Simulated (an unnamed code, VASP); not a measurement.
BaO2: VASP beside the unnamed code

The input INCAR:

```
SYSTEM = BaO2
ALGO     = Fast           ! electronic algorithm
EDIFF    = 1E-7           ! SCF threshold, eV
ENCUT    = 520            ! plane-wave cutoff, eV
GGA      = PE             ! functional
ISIF     = 2              ! what is computed and relaxed
ISMEAR   = 0              ! smearing method
LASPH    = .True.         ! aspherical terms in the spheres
LCHARG   = .True.         ! write CHGCAR
LELF     = .True.         ! ELF
LREAL    = .False.        ! projectors in reciprocal space
LVHAR    = .True.       
LWAVE    = .False.        ! write WAVECAR
NBANDS   = 18             ! bands
NELM     = 100            ! most SCF steps
PREC     = Accurate       ! precision mode
SIGMA    = 0.05           ! smearing width, eV
```

File KPOINTS:

```
k-points
0
Gamma
  12 12 12
  0 0 0
```

POSCAR

```
BaO2
1.0
   -1.9173445679      1.9173445679      3.4618286095
    1.9173445679     -1.9173445679      3.4618286095
    1.9173445679      1.9173445679     -3.4618286095
Ba O
1 2
Direct
    0.0000000000      0.0000000000      0.0000000000
    0.3922837480      0.3922837480      0.0000000000
    0.6077162520      0.6077162520      0.0000000000
```

Input for the unnamed code:

```yaml
crystal:
  lattice:
    - [-1.9173445679, 1.9173445679, 3.4618286095]
    - [1.9173445679, -1.9173445679, 3.4618286095]
    - [1.9173445679, 1.9173445679, -3.4618286095]
  atoms:
    - { symbol: Ba, position: [0.0, 0.0, 0.0] }
    - { symbol: O, position: [0.392283748, 0.392283748, 0.0] }
    - { symbol: O, position: [0.607716252, 0.607716252, 0.0] }
basis:
  ecutwfc: 420
kpoints:
  mp_grid: { grid: [12, 12, 12] }
hamiltonian:
  xc: pbe
scf:
  occupations: { method: gaussian, width: 0.05 }
output:
  forces: true
  stress: true
  eigenvalues: true
```

Alike in both runs: task single point; functional PBE; k mesh 12 × 12 × 12; occupations gaussian, width 0.05 eV; no spin polarisation.

|  | VASP | unnamed code |
| --- | --- | --- |
| version | VASP 6.6.1 | unnamed code |
| potentials or method | VASP PAW PBE potentials, release 64 (Ba_sv, O) | scalar-relativistic, plane waves, PAW |
| plane-wave cutoff (eV) | 520 | 420 |
| valence electrons in the cell | 22 | 22 |

|  | VASP | unnamed code | unnamed code less VASP |
| --- | --- | --- | --- |
| gap on the k mesh at the Fermi level (eV) | 2.21 | 2.31 | +0.100 |
| least direct gap on the mesh (eV) | 2.21 | 2.31 | +0.100 |
| pressure (GPa) | 1.9 | 0.0 | -1.90 |
| largest component of the traceless stress (GPa) | 0.37 | 0.02 | -0.353 |
| rms of the force components (eV/Å) | 0.102 | 0.000 | -0.1017 |

Atom by atom the forces differ by 0.102 eV/Å (rms over components).

Caveats: spin-orbit coupling is left out, which moves the levels of the heavy elements. A k mesh can miss the band edges. PBE gaps usually lie below the measured ones, often by a third to a half.
